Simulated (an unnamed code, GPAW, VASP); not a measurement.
## YN: 3 runs at one level of theory

```
CELL_PARAMETERS angstrom
0.00000 2.43850 2.43850
2.43850 0.00000 2.43850
2.43850 2.43850 0.00000
ATOMIC_POSITIONS crystal
Y 0.00000 0.00000 0.00000
N 0.50000 0.50000 0.50000
```

Alike in all runs: task single point; functional PBE; k mesh 9 × 9 × 9; occupations gaussian, width 0.02 eV; no spin polarisation; no spin-orbit coupling. Pressure is positive in compression and, in plane waves, holds the error of the finite cutoff.

| program and potentials | plane-wave cutoff (eV) | notes | pressure (GPa) |
| --- | --- | --- | --- |
| unnamed code, all-electron LAPW, scalar-relativistic | - | - | 2.99 |
| GPAW, GPAW PAW data sets (gpaw-data 1.2.1) | 800 | - | 1.74 |
| VASP, PBE PAW files N_GW, Y_sv_GW, 550 eV | 550 | - | 2.59 |

The pressure spans 1.74 (GPAW, GPAW PAW data sets (gpaw-data 1.2.1)) to 2.99 GPa (unnamed code, all-electron LAPW, scalar-relativistic), with all-electron results at 2.99.

Differences between rows come from potentials, basis sets and numerical settings, since the functional is the same but for its coding. Runs on potential files found faulty are left out.

Cost of the runs:

- unnamed code: 4.6 s of wall time on 1 thread of an Arm Neoverse V2, started by `dft run input.yaml --threads 1 --pin off --max-ram 3072MiB --backend cpu --events-out ev --progress --plain --runs-dir out`.
- GPAW: started by `OMP_NUM_THREADS=1 python run.py`.
- VASP: started by `mpirun -np 1 vasp_std > vasp.out`.

Each time is that of a single run on a shared host, so it is rough. A run may also have computed things that aren't shown. The unnamed code was a development build.
